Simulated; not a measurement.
# Cr (P6_3/mmc): further runs

Runs on Cr. Level: PBE. Tasks: single point.

Program: an electronic-structure code. These are calculated values, not measurements. Logs are shortened: lines on timing, memory, paths and dates and some standing lists are left out, and cuts for length are marked.

## Step 1: Starting point

Symmetry: P6_3/mmc, No. 194, hexagonal system. The conventional cell has a = 2.714 Å, b = 2.714 Å, c = 4.410 Å, α = 90.00°, β = 90.00°, γ = 120.00°. Cr (site symmetry -6m2) has 12 Cr at 2.71 Å as nearest neighbours.

This isn't the form of Cr at room conditions, which is bcc.

## Step 2: Single point, PBE, collinear spin, ferromagnetic start

input.yaml reads:

```yaml
crystal:
  lattice:
    - [2.714, 0.0, 0.0]
    - [-1.357, 2.3503929459, 0.0]
    - [0.0, 0.0, 4.41]
  atoms:
    - { symbol: Cr, position: [0.6666666667, 0.3333333333, 0.75], spin: 3.0 }
    - { symbol: Cr, position: [0.3333333333, 0.6666666667, 0.25], spin: 3.0 }
hamiltonian:
  xc: pbe
  pseudopotentials: { kind: paw }
magnetization:
  spin_polarized: true
  initial_magnetization: 6.0
  spin_locking: { lock_magnetization: hard }
kpoints:
  mp_grid: { grid: [9, 9, 5] }
scf:
  occupations: { method: fermi_dirac, width: 0.05 }
  lower_state_search: "off"
output:
  forces: true
  stress: true
  eigenvalues: true
```

Potentials or basis: built-in PAW.

Command:

```
dft run input.yaml --threads 2 --pin off --max-ram 5632MiB --backend cpu --events-out ev --progress --plain --runs-dir out
```

Output:

```text
Warning: output.stress: scf.convergence.dr2_threshold = 1e-7 eV (the SCF's general default) is looser than the 2e-10 eV advised for a printed stress (1e-10 eV for each atom of the cell: 2). What an SCF threshold leaves in a stress goes as its square root, and in the free energy as the threshold itself, and one threshold admits the most on a small cell: of the crystals measured, under no hybrid functional and no lock of the moments, on runs that ended without the residual-converged pass, on stresses that held no estimate of that error, the worst erred by over 100 MPa in a component at 1e-7 eV an atom and by under 5 at 1e-10. Set scf.convergence.dr2_threshold to 2e-10 eV or tighter. The threshold is an SCF's pass mark: one that does not reach it within its budget of iterations ends unconverged, or closes short of it on a stop that the run arms, and scf.convergence.dr2_threshold's page says what that costs each kind of run
Warning: RAYON_NUM_THREADS=2 ignored (pool sized by the plan → 2); use --threads N
Engine: dft, aarch64-unknown-linux-gnu
Pseudopotentials: kind: paw
Pseudopotential: Cr, paw, valence charge 14, recommended cutoff 420 eV (normal), Cr.paw
Functional definition: PBE
  parameter kappa = 0.804
  parameter beta = 0.06672455060314922
  exchange = pbe_x(kappa = kappa, mu = beta*pi^2/3)
  correlation = pbe_c(beta = beta)
Crystal: 2 atoms, lattice volume = 28.131 Å³
Basis set: ecut = 420 eV, 549 PW (Γ), exchange–correlation on 40×40×60 points (8 copies of the dense FFT grid, shifted against one another)
Bands: 21, of which v1, the nominal top of the filled ones, is band 14 counted from 1 (13 counted from 0)
Symmetry: 24 space group operations
Space group: P63/mmc (ITA 194), of the structure as read, at distance tolerance 3.0e-5 Å
Magnetic group: BNS 194.263 (UNI 1493), of the structure as read, at distance tolerance 3.0e-5 Å
k-points: 36 of 405
Non-local potential: Cr, projectors of the file, l = 0: 3, l = 1: 2, l = 2: 3, l = 3: 1
PAW form: soft (Blöchl's): semilocal exchange-correlation on the pseudo side does not see the compensation charge
PAW one-centre angular grid: Cr, 590 points (default); XC on 64 Gauss nodes
Initial density: superposition of atomic densities (chi_scale 0.1, normalization cell)
Starting moments: Σ|m| = 6 μB on 2 of 2 sites
Initial wavefunctions: pseudopotential atomic-orbital guess
Functional: x = pbe(κ = 0.804, μ = 0.2195149727645171), c = pbe(β = 0.06672455060314922)
SCF iter   1: F=—  HF=-6754.440335 eV  |F-HF|=—  |Δ(HF+E_count)|=         —  Δρ=1.36e-1 (↑1.36e-1 ↓3.64e-2)  dr2=6.40e0  dr2_m=9.71e-1  M=6.000 μB ∫|m|=6.000 μB  β_m=0.30  ethr=3.10e-3  ⟨swp⟩=3.7  Hψ=5306  notcnv=0
preconditioner: auto → none  [metal: Δε(μ)=0.028 eV  Ē_g=6.148 eV  σ=0.050 eV  W_gap=0.14  n_scr=8 (ndim 8)  ℏωp=24.3 eV  f_vac=0.000  D(μ)=3.90/eV (n_scr^D=54)  sad-step TF]
SCF iter   2: F=—  HF=-6753.377003 eV  |F-HF|=—  |Δ(HF+E_count)|=    1.06e0  Δρ=7.11e-2 (↑7.11e-2 ↓2.81e-2)  dr2=1.91e0  dr2_m=3.19e-1  M=6.000 μB ∫|m|=6.000 μB  β_m=0.46  ethr=3.10e-3  ⟨swp⟩=2.7  Hψ=3349  notcnv=0  defer=47
SCF iter   3: F=—  HF=-6753.022786 eV  |F-HF|=—  |Δ(HF+E_count)|=   3.54e-1  Δρ=1.32e-2 (↑6.61e-3 ↓1.32e-2)  dr2=4.15e-2  dr2_m=9.30e-3  M=6.000 μB ∫|m|=6.000 μB  β_m=0.64  ethr=3.10e-3  ⟨swp⟩=2.1  Hψ=2571  notcnv=0  defer=47
SCF iter   4: F=—  HF=-6753.032107 eV  |F-HF|=—  |Δ(HF+E_count)|=   9.32e-3  Δρ=1.24e-3 (↑7.64e-4 ↓1.24e-3)  dr2=6.78e-5  dr2_m=2.37e-4  M=6.000 μB ∫|m|=6.000 μB  β_m=0.82  ethr=1.48e-4  ⟨swp⟩=2.0  Hψ=3272  notcnv=0  defer=47
SCF iter   5: F=—  HF=-6753.035121 eV  |F-HF|=—  |Δ(HF+E_count)|=   3.01e-3  Δρ=2.19e-3 (↑2.19e-3 ↓1.08e-3)  dr2=2.21e-3  dr2_m=9.12e-5  M=6.000 μB ∫|m|=6.000 μB  β_m=0.81  ethr=2.42e-7  ⟨swp⟩=2.8  Hψ=3101  notcnv=0  defer=47
SCF iter   6: F=—  HF=-6753.034594 eV  |F-HF|=—  |Δ(HF+E_count)|=   5.26e-4  Δρ=5.59e-4 (↑5.59e-4 ↓2.35e-4)  dr2=1.32e-4  dr2_m=8.61e-6  M=6.000 μB ∫|m|=6.000 μB  β_m=0.74  ethr=2.42e-7  ⟨swp⟩=2.8  Hψ=3084  notcnv=0  defer=47
SCF iter   7: F=—  HF=-6753.034568 eV  |F-HF|=—  |Δ(HF+E_count)|=   2.60e-5  Δρ=6.97e-5 (↑6.97e-5 ↓5.28e-5)  dr2=2.63e-6  dr2_m=1.89e-7  M=6.000 μB ∫|m|=6.000 μB  β_m=0.87  ethr=2.42e-7  ⟨swp⟩=2.1  Hψ=2118  notcnv=0  defer=47
SCF iter   8: F=-6753.034569 eV  HF=-6753.034569 eV  |F-HF|=1.57e-8  |Δ(HF+E_count)|=   1.79e-7  Δρ=8.89e-6 (↑4.27e-6 ↓8.89e-6)  dr2=3.17e-8  dr2_m=3.96e-9  M=6.000 μB ∫|m|=6.000 μB  ethr=3.57e-10  ⟨swp⟩=4.4  Hψ=5677  notcnv=0
SCF 1 converged in 8 iterations: F = -6753.034569 eV  dr2 = 3.17e-8
SCF converged after 8 iterations
Stability checked in part: among states of this total moment the steps that led to this state did not find it unstable. No probe was made; neither looks for a lower state of another moment (fixed_total_moment; see scf.lower_state_search)
Magnetization: 6.0000 μB (17.0000 up, 11.0000 down)
Absolute magnetization: 6.0002 μB (∫|ρ↑−ρ↓|, with the PAW one-centre terms)
Spin contamination: 0.0144 ħ² per cell (⟨S²⟩ above its minimum at these occupations)
Per-site moments (μB) at R_I (Å): [(2.709538183692072, 1.1158327308725133), (2.7095381836920716, 1.1158327308725133)]
Free energy (F): -6753.034569 eV
Harris-Foulkes:  -6753.034569 eV  (|F-HF|=1.57e-8)
Internal energy: -6752.999106 eV  (E = F + TS)
E sigma→0 (E₀):  -6753.016837 eV
Entropy (-TS):   -0.035462 eV (-17.731 meV/atom)
Fermi energy:    15.728993 (↑ 16.326271, ↓ 15.131716) eV
--- Per-component energies (eV) ---
  E_band       = -376.598711
  E_kinetic    = 683.799094
  E_local      = -2719.779054  (includes V_loc(G=0)·N_el)
  E_nonlocal   = 165.431024
  E_hartree    = 1166.760982
  E_xc         = -277.080928
  E_vxc        = -353.253820  (∫ρ·V_xc dr)
  E_paw        = -2395.309053  (= ΣΔE_a)
  E_vpaw       = -486.330790  (= ΣTr[D̂ρ^β])
  E_aug_tail   = 0.000792  (compensation charges beyond the density's cutoff)
  E_ewald      = -3376.821965
  E_smearing   = -0.035462  (= −TS)
  E_closure    = -0.000000  (closes the sum)
  Σ components = -6753.034569   (vs F -6753.034569, Δ=0.00e0)
--- Forces (eV/Å), atoms counted from 1 ---
  atom   1  Cr     0.00000000     0.00000000     0.00000000
  atom   2  Cr     0.00000000    -0.00000000     0.00000000
  max |Σ_I F_I| component: 1.85e-17 eV/Å
--- Stress (GPa, compression-positive) ---
        8.291134       0.000000       0.000000
        0.000000       8.291134       0.000000
        0.000000       0.000000       4.931096
  P = ⅓ Tr σ = 7.1711 GPa (71.711 kbar)
--- Band table (eV; the first three rows and the last of 72) ---
  k-point 0 ↑: bands = ["-56.7661", "-56.6758", "-28.3318", "-27.9063", "-27.9063", "-27.8380", "-27.8380", "-27.8328", "7.7093", "11.3035", "14.3391", "14.3685", "14.3685", "14.7419", "14.7419", "15.1810", "15.1810", "15.3019", "16.4574", "16.4574", "22.2528"]
  k-point 1 ↑: bands = ["-56.7575", "-56.6845", "-28.2853", "-27.8998", "-27.8998", "-27.8816", "-27.8445", "-27.8445", "8.0600", "11.1317", "14.2084", "14.2824", "14.2824", "14.5491", "14.6225", "14.6225", "15.4334", "15.4334", "16.4324", "16.4324", "23.7494"]
  k-point 2 ↑: bands = ["-56.7351", "-56.7072", "-28.1623", "-28.0081", "-27.8828", "-27.8828", "-27.8616", "-27.8616", "9.0337", "10.3050", "13.8420", "13.9229", "14.2518", "14.2518", "14.3936", "14.3936", "15.8940", "15.8940", "16.2663", "16.2663", "26.9067"]
  k-point 35 ↓: bands = ["-53.9089", "-53.9089", "-25.5322", "-25.5322", "-25.4453", "-25.3954", "-25.2288", "-25.2288", "14.6143", "14.6809", "14.8797", "14.8797", "15.7285", "15.7285", "17.4788", "17.9154", "19.0846", "19.0846", "23.0923", "23.0923", "23.9800"]
```

It took 1.2 s on 2 threads of Arm Neoverse V2, shared host; peak memory 0.28 GiB.

What came out:

- Free energy: -6753.0346 eV
- Pressure: 7.2 GPa
- Net moment: 6.00 μB per cell
- Absolute moment: 6.00 μB per cell
- Site moments: Cr +2.71 μB

Caveat: the total moment is fixed, so each spin has its own Fermi level; the thresholds are loose for stress.

## Step 3: Single point, PBE, collinear spin, ferromagnetic start

input.yaml reads:

```yaml
crystal:
  lattice:
    - [2.714, 0.0, 0.0]
    - [-1.357, 2.3503929459, 0.0]
    - [0.0, 0.0, 4.41]
  atoms:
    - { symbol: Cr, position: [0.6666666667, 0.3333333333, 0.75], spin: 3.75 }
    - { symbol: Cr, position: [0.3333333333, 0.6666666667, 0.25], spin: 3.75 }
hamiltonian:
  xc: pbe
  pseudopotentials: { kind: paw }
magnetization:
  spin_polarized: true
  initial_magnetization: 7.5
  spin_locking: { lock_magnetization: hard }
kpoints:
  mp_grid: { grid: [9, 9, 5] }
scf:
  occupations: { method: fermi_dirac, width: 0.05 }
  lower_state_search: "off"
output:
  forces: true
  stress: true
  eigenvalues: true
```

Potentials or basis: built-in PAW.

Command:

```
dft run input.yaml --threads 2 --pin off --max-ram 5632MiB --backend cpu --events-out ev --progress --plain --runs-dir out
```

Output:

```text
Warning: output.stress: scf.convergence.dr2_threshold = 1e-7 eV (the SCF's general default) is looser than the 2e-10 eV advised for a printed stress (1e-10 eV for each atom of the cell: 2). What an SCF threshold leaves in a stress goes as its square root, and in the free energy as the threshold itself, and one threshold admits the most on a small cell: of the crystals measured, under no hybrid functional and no lock of the moments, on runs that ended without the residual-converged pass, on stresses that held no estimate of that error, the worst erred by over 100 MPa in a component at 1e-7 eV an atom and by under 5 at 1e-10. Set scf.convergence.dr2_threshold to 2e-10 eV or tighter. The threshold is an SCF's pass mark: one that does not reach it within its budget of iterations ends unconverged, or closes short of it on a stop that the run arms, and scf.convergence.dr2_threshold's page says what that costs each kind of run
Warning: RAYON_NUM_THREADS=2 ignored (pool sized by the plan → 2); use --threads N
[... 8 set-up lines as earlier in the session ...]
Crystal: 2 atoms, lattice volume = 28.131 Å³
Basis set: ecut = 420 eV, 549 PW (Γ), exchange–correlation on 40×40×60 points (8 copies of the dense FFT grid, shifted against one another)
Bands: 22, of which v1, the nominal top of the filled ones, is band 14 counted from 1 (13 counted from 0)
[... 2 set-up lines as earlier in the session ...]
[... 32 lines left out ...]
Fermi energy:    15.958491 (↑ 16.766943, ↓ 15.150038) eV
--- Per-component energies (eV) ---
  E_band       = -365.066992
  E_kinetic    = 687.716066
  E_local      = -2736.290272  (includes V_loc(G=0)·N_el)
  E_nonlocal   = 170.879703
  E_hartree    = 1179.485483
  E_xc         = -277.498513
  E_vxc        = -353.851783  (∫ρ·V_xc dr)
  E_paw        = -2399.441889  (= ΣΔE_a)
  E_vpaw       = -492.488309  (= ΣTr[D̂ρ^β])
  E_aug_tail   = 0.000798  (compensation charges beyond the density's cutoff)
  E_ewald      = -3376.821965
  E_smearing   = -0.037204  (= −TS)
  E_closure    = -0.000000  (closes the sum)
  Σ components = -6752.007792   (vs F -6752.007792, Δ=0.00e0)
--- Forces (eV/Å), atoms counted from 1 ---
  atom   1  Cr     0.00000000    -0.00000000     0.00000000
  atom   2  Cr     0.00000000     0.00000000     0.00000000
  max |Σ_I F_I| component: 0.00e0 eV/Å
--- Stress (GPa, compression-positive) ---
       25.999627       0.000000       0.000000
        0.000000      25.999627       0.000000
        0.000000       0.000000      29.491277
  P = ⅓ Tr σ = 27.1635 GPa (271.635 kbar)
--- Band table (eV; the first three rows and the last of 72) ---
  k-point 0 ↑: bands = ["-56.4875", "-56.3949", "-28.0765", "-27.6598", "-27.6598", "-27.5898", "-27.5898", "-27.5627", "7.5403", "11.2309", "14.4355", "14.4780", "14.4780", "14.8595", "14.8595", "15.1659", "15.3546", "15.3546", "16.6720", "16.6720", "22.3003", "32.5652"]
  k-point 1 ↑: bands = ["-56.4787", "-56.4038", "-28.0286", "-27.6531", "-27.6531", "-27.6130", "-27.5965", "-27.5965", "7.8926", "11.0367", "14.2944", "14.3936", "14.3936", "14.4678", "14.7388", "14.7388", "15.6107", "15.6107", "16.6447", "16.6447", "23.7646", "32.1518"]
  k-point 2 ↑: bands = ["-56.4556", "-56.4270", "-27.9020", "-27.7433", "-27.6357", "-27.6357", "-27.6140", "-27.6140", "8.8717", "10.1618", "13.8486", "13.9800", "14.3635", "14.3635", "14.5071", "14.5071", "16.0844", "16.0844", "16.4705", "16.4705", "26.8737", "30.2403"]
  k-point 35 ↓: bands = ["-53.0396", "-53.0396", "-24.7061", "-24.7061", "-24.6351", "-24.5832", "-24.3753", "-24.3753", "15.0262", "15.0440", "15.4603", "15.4603", "16.3279", "16.3279", "18.1081", "18.5878", "19.8851", "19.8851", "23.6609", "23.6609", "24.5362", "25.8508"]
```

It took 1.2 s on 2 threads of Arm Neoverse V2, shared host; peak memory 0.28 GiB.

What came out:

- Free energy: -6752.0078 eV
- Pressure: 27.2 GPa
- Net moment: 7.50 μB per cell
- Absolute moment: 7.50 μB per cell
- Site moments: Cr +3.34 μB

Caveat: the total moment is fixed, so each spin has its own Fermi level; the thresholds are loose for stress.

## Step 4: Single point, PBE, collinear spin, ferromagnetic start

input.yaml reads:

```yaml
crystal:
  lattice:
    - [2.714, 0.0, 0.0]
    - [-1.357, 2.3503929459, 0.0]
    - [0.0, 0.0, 4.41]
  atoms:
    - { symbol: Cr, position: [0.6666666667, 0.3333333333, 0.75], spin: 4.5 }
    - { symbol: Cr, position: [0.3333333333, 0.6666666667, 0.25], spin: 4.5 }
hamiltonian:
  xc: pbe
  pseudopotentials: { kind: paw }
magnetization:
  spin_polarized: true
  initial_magnetization: 9.0
  spin_locking: { lock_magnetization: hard }
kpoints:
  mp_grid: { grid: [9, 9, 5] }
scf:
  occupations: { method: fermi_dirac, width: 0.05 }
  lower_state_search: "off"
output:
  forces: true
  stress: true
  eigenvalues: true
```

Command:

```
dft run input.yaml --threads 2 --pin off --max-ram 5632MiB --backend cpu --events-out ev --progress --plain --runs-dir out
```

Wall time 1.2 s (2 threads of Arm Neoverse V2, shared host); peak memory 0.28 GiB.

It converged, with:

| Item | Value |
| --- | --- |
| Free energy | -6750.5000 eV |
| Pressure | 51.1 GPa |
| Net moment | 9.00 μB per cell |
| Absolute moment | 9.00 μB per cell |
| Site moments | Cr +3.92 μB |

Stress tensor (GPa, compression positive):
```
49.92  0.00  0.00
 0.00 49.92  0.00
 0.00  0.00 53.58
```

Caveat: the pressure on the cell as given is tens of GPa; the total moment is fixed, so each spin has its own Fermi level; the thresholds are loose for stress.

## Step 5: Single point, PBE, collinear spin, ferromagnetic start

input.yaml reads:

```yaml
crystal:
  lattice:
    - [2.714, 0.0, 0.0]
    - [-1.357, 2.3503929459, 0.0]
    - [0.0, 0.0, 4.41]
  atoms:
    - { symbol: Cr, position: [0.6666666667, 0.3333333333, 0.75], spin: 6.0 }
    - { symbol: Cr, position: [0.3333333333, 0.6666666667, 0.25], spin: 6.0 }
hamiltonian:
  xc: pbe
  pseudopotentials: { kind: paw }
magnetization:
  spin_polarized: true
  initial_magnetization: 12.0
  spin_locking: { lock_magnetization: hard }
kpoints:
  mp_grid: { grid: [9, 9, 5] }
scf:
  occupations: { method: fermi_dirac, width: 0.05 }
  lower_state_search: "off"
output:
  forces: true
  stress: true
  eigenvalues: true
  write_density: true
  write_potential: true
  elf: true
  volumetric_format: npy
```

Potentials or basis: built-in PAW.

Command:

```
dft run input.yaml --threads 2 --pin off --max-ram 5632MiB --backend cpu --events-out ev --progress --plain --runs-dir out
```

Output:

```text
Warning: output.stress: scf.convergence.dr2_threshold = 1e-7 eV (the SCF's general default) is looser than the 2e-10 eV advised for a printed stress (1e-10 eV for each atom of the cell: 2). What an SCF threshold leaves in a stress goes as its square root, and in the free energy as the threshold itself, and one threshold admits the most on a small cell: of the crystals measured, under no hybrid functional and no lock of the moments, on runs that ended without the residual-converged pass, on stresses that held no estimate of that error, the worst erred by over 100 MPa in a component at 1e-7 eV an atom and by under 5 at 1e-10. Set scf.convergence.dr2_threshold to 2e-10 eV or tighter. The threshold is an SCF's pass mark: one that does not reach it within its budget of iterations ends unconverged, or closes short of it on a stop that the run arms, and scf.convergence.dr2_threshold's page says what that costs each kind of run
Warning: RAYON_NUM_THREADS=2 ignored (pool sized by the plan → 2); use --threads N
[... 4 set-up lines as earlier in the session ...]
[... 64 lines left out ...]
  P = ⅓ Tr σ = 105.6905 GPa (1056.905 kbar)
--- Band table (eV; the first three rows and the last of 72) ---
  k-point 0 ↑: bands = ["-54.8996", "-54.7957", "-26.6694", "-26.1640", "-26.1640", "-26.0861", "-26.0861", "-26.0847", "6.8029", "11.2757", "14.3751", "15.2841", "15.2999", "15.2999", "15.7844", "15.7844", "16.3302", "16.3302", "17.8091", "17.8091", "22.8702", "31.5294", "34.1659", "34.3814"]
  k-point 1 ↑: bands = ["-54.8897", "-54.8057", "-26.6151", "-26.1566", "-26.1566", "-26.1421", "-26.0936", "-26.0936", "7.1603", "10.8362", "14.1464", "15.0972", "15.2080", "15.2080", "15.6350", "15.6350", "16.6239", "16.6239", "17.7941", "17.7941", "24.1128", "31.1175", "33.6158", "33.6753"]
  k-point 2 ↑: bands = ["-54.8639", "-54.8317", "-26.4714", "-26.2908", "-26.1371", "-26.1371", "-26.1131", "-26.1131", "8.1656", "9.5788", "14.1918", "14.6387", "15.1799", "15.1799", "15.3537", "15.3537", "17.1723", "17.1723", "17.6139", "17.6139", "26.9182", "29.8298", "32.3025", "32.5087"]
  k-point 35 ↓: bands = ["-50.2842", "-50.2842", "-22.1186", "-22.1186", "-22.0292", "-21.9700", "-21.7517", "-21.7517", "16.4272", "16.4918", "16.9030", "16.9030", "17.7488", "17.7488", "20.0678", "20.6697", "22.1486", "22.1486", "25.3852", "25.3852", "26.5161", "27.7263", "28.4431", "28.4431"]
```

It took 1.6 s on 2 threads of Arm Neoverse V2, shared host; peak memory 0.29 GiB.

What came out:

```yaml
Free_energy: -6742.8121 eV
Pressure: 105.7 GPa
Net_moment: 12.00 μB per cell
Absolute_moment: 12.00 μB per cell
Site_moments: Cr +4.86 μB
```

Caveat: the pressure on the cell as given is tens of GPa; the total moment is fixed, so each spin has its own Fermi level; the thresholds are loose for stress.

## Step 6: The runs side by side

```tsv
fixed moment (μB)	pressure (GPa)	moment (μB)
6.0	7.2	6.00
7.5	27.2	7.50
9.0	51.1	9.00
12.0	105.7	12.00
```

Alike in all rows: task single point; level PBE; potentials or basis built-in PAW; spin collinear, ferromagnetic start; cell as given; k mesh 9 × 9 × 5; cutoff (eV) 420; smearing fermi-dirac 0.05 eV.

Caveats: the total moment is fixed, so each spin has its own Fermi level; the thresholds are loose for stress; the pressure on the cell as given is tens of GPa (some runs).

Total energies depend on the potentials used, so only differences within one code and one set of settings carry meaning.
